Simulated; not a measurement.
**Squeezing and stretching Ga₂Se₃**

Reference cell: an entry of the Crystallography Open Database (COD), its atoms then relaxed with PBE in this cell.

Space group Cc (No. 9); a = 6.6600, b = 11.6500, c = 6.6600 Å, β = 108.12°.

```csv
site,Wyckoff,site symmetry,x,y,z
Ga1,4a,1,0.5298,0.2524,0.0048
Ga3,4a,1,0.4996,0.9144,0.0017
Se5,4a,1,0.6396,0.7362,0.8940
Se7,4a,1,0.6722,0.0783,0.8880
Se9,4a,1,0.1290,0.9199,0.8591
```

One atom of each set is listed; the run and its k-mesh use a cell of 10 atoms with edges of 6.71, 6.71, 6.66 Å.

All values are calculated (DFT, PBE, plane waves and PAW, scalar-relativistic, 420 eV cutoff, Γ-centred 8×8×7 k-points, Fermi–Dirac smearing 0.02 eV), not measured.

The cell is scaled uniformly, and the ions relax again at each size.

| V/V₀ | pressure (GPa) | gap on the k-mesh (eV) |
| --- | --- | --- |
| 0.94 | 4.8 | 1.17 |
| 0.96 | 3.8 | 1.14 |
| 0.98 | ? | ? |
| 1.00 | 2.0 | 1.10 |
| 1.02 | 1.3 | 1.07 |
| 1.04 | 0.7 | 1.05 |
| 1.06 | 0.1 | 1.03 |

Question: Estimate the row at V/V₀ = 0.98, the equilibrium volume and the bulk modulus.

Answer: pressure (GPa): 2.9; gap on the k-mesh (eV): 1.12. Worked: a parabola in ln(V/V₀) through the other 6 rows gives 2.9 GPa there. It crosses zero pressure at V/V₀ = 1.063, the equilibrium volume of this functional, where the bulk modulus is B = −dP/d ln V = 27 GPa. The shape of the cell is held, so in this non-cubic crystal both values are those of uniform scaling, and B is an upper bound to the hydrostatic one. The gap falls as the cell grows, by 0.011 eV per per cent of volume.

PBE gaps are too small, by a third to a half in many semiconductors; their changes with volume are better.

Timing: 7 timed runs behind this (inputs of 10 atoms) needed 95 s to 2.3 min of wall time each (median 1.7 min), on 4 threads of AMD EPYC 9R14 (Zen 4). Launch command: `dft run input.yaml --threads 4 --pin off --max-ram 8192MiB --backend cpu --events-out ev --progress --plain --runs-dir out`. The hosts were shared with other jobs. The program was a development build.
